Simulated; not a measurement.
## Al: what changed settings do

The reference input for the program (plane-wave DFT with PAW):

```yaml
crystal:
  lattice:
    - [2.8124553515, 0.0, 0.0]
    - [-1.4062276757, 2.4356577814, 0.0]
    - [0.0, 0.0, 4.86685]
  atoms:
    - { symbol: Al, position: [0.66666667, 0.33333333, 0.75] }
    - { symbol: Al, position: [0.33333333, 0.66666667, 0.25] }
basis:
  ecutwfc: 420
kpoints:
  mp_grid: { grid: [9, 9, 6] }
hamiltonian:
  xc: pbe
scf:
  occupations: { method: gaussian, width: 0.1 }
output:
  forces: true
  stress: true
  eigenvalues: true
```

Command:

```bash
dft run input.yaml --threads 1 --pin off --max-ram 1331MiB --backend cpu --events-out ev --progress --plain --runs-dir out
```

The run converges in 6 SCF iterations on 48 irreducible k-points: pressure 0.15 GPa, no gap.

Settings here are deliberately varied, not converged. Each trial's input is given as a difference from the reference's; energies are extrapolated to zero smearing where there is one, and pressure is positive in compression.

Trial 1 (origin moved):

```diff
 crystal:
   atoms:
-    - { symbol: Al, position: [0.66666667, 0.33333333, 0.75] }
-    - { symbol: Al, position: [0.33333333, 0.66666667, 0.25] }
+    - { symbol: Al, position: [0.9406666667, 0.4073333333, 1.572] }
+    - { symbol: Al, position: [0.6073333333, 0.7406666667, 1.072] }
 basis:
-  ecutwfc: 420
+  ecutwfc: "36 Ry"
 kpoints:
-  mp_grid: { grid: [9, 9, 6] }
+  mp_grid: { grid: [6, 6, 4], shift: [0, 0, 0.5] }
```

What does the program give?

The run converges in 6 SCF iterations on 14 irreducible k-points: energy 16.5 meV per atom below the reference, pressure 0.70 GPa, no gap.

Trial 2:

```diff
 basis:
-  ecutwfc: 420
+  ecutwfc: 360
 hamiltonian:
-  xc: pbe
+  xc: blyp
+  dispersion: rvv10
 scf:
-  occupations: { method: gaussian, width: 0.1 }
+  occupations: { method: tetrahedron }
+  mixing: { algorithm: broyden, preconditioner: kerker_dos }
+  initial_density: { chi_scale: 0, normalization: atom }
+  max_iter: 89
```

What does the program give?

The program refuses the input:

```text
Error: inconsistent input (hamiltonian.dispersion, hamiltonian.xc): `dispersion: rvv10` has no canonical (b, C) pairing for the chosen semilocal exchange/correlation — only rPW86-x + PBE96-c (the original rVV10) and r²SCAN are tabulated
```

Next try, with these keys changed back:

```diff
 hamiltonian:
-  dispersion: rvv10
```

The run converges in 7 SCF iterations on 48 irreducible k-points: pressure 3.24 GPa, no gap. It warns that the printed bands weren't solved further after the SCF; that the cutoff lies under the recommended one, 420 eV for these potentials; that forces and stress under tetrahedra may miss the energy's slope.

Trial 3:

```diff
 kpoints:
-  mp_grid: { grid: [9, 9, 6] }
+  mp_grid: { grid: [3, 3, 2] }
 hamiltonian:
+  dispersion: d4
```

What does the program give?

The run converges in 6 SCF iterations on 6 irreducible k-points: pressure -1.93 GPa, no gap.

Trial 4:

```diff
 kpoints:
-  mp_grid: { grid: [9, 9, 6] }
+  mp_grid: { kspacing: 0.46 }
```

What happens?

The run converges in 6 SCF iterations on 14 irreducible k-points: energy 67.2 meV per atom above the reference, pressure 1.90 GPa, no gap.

Trial 5:

```diff
 hamiltonian:
-  xc: pbe
+  xc: rpbe
 scf:
+  max_iter: 30
+  convergence: { dr2_threshold: "1e-11 eV" }
+  self_checks: high
```

What happens?

The run converges in 6 SCF iterations on 48 irreducible k-points: pressure 1.56 GPa, no gap.

Trial 6 (origin moved):

```diff
 crystal:
   atoms:
-    - { symbol: Al, position: [0.66666667, 0.33333333, 0.75] }
-    - { symbol: Al, position: [0.33333333, 0.66666667, 0.25] }
+    - { symbol: Al, position: [0.7786666667, 1.3103333333, 0.865] }
+    - { symbol: Al, position: [0.4453333333, 1.6436666667, 0.365] }
 hamiltonian:
+  dispersion: d3bj
 scf:
-  occupations: { method: gaussian, width: 0.1 }
+  occupations: { method: tetrahedron_uncorrected }
```

How does this run end?

The run converges in 6 SCF iterations on 48 irreducible k-points: pressure -3.24 GPa, no gap. It warns that the printed bands weren't solved further after the SCF.

Trial 7:

```diff
 hamiltonian:
-  xc: pbe
+  xc: pbesol
```

What happens?

The run converges in 6 SCF iterations on 48 irreducible k-points: pressure -1.35 GPa, no gap.

Wall time of the runs with 2 atoms in the input, where recorded: PBE+D4 single point, 1.1 s; PBE single point (3 runs), 1.1 to 2.2 s each; PBEsol single point, 1.9 s; PBE+D3(BJ) single point, 2 s; BLYP single point, 2.1 s; RPBE single point, 2.4 s. They ran on one thread (processor not recorded). The times give a sense of scale, and aren't a controlled comparison. The program was a development build.
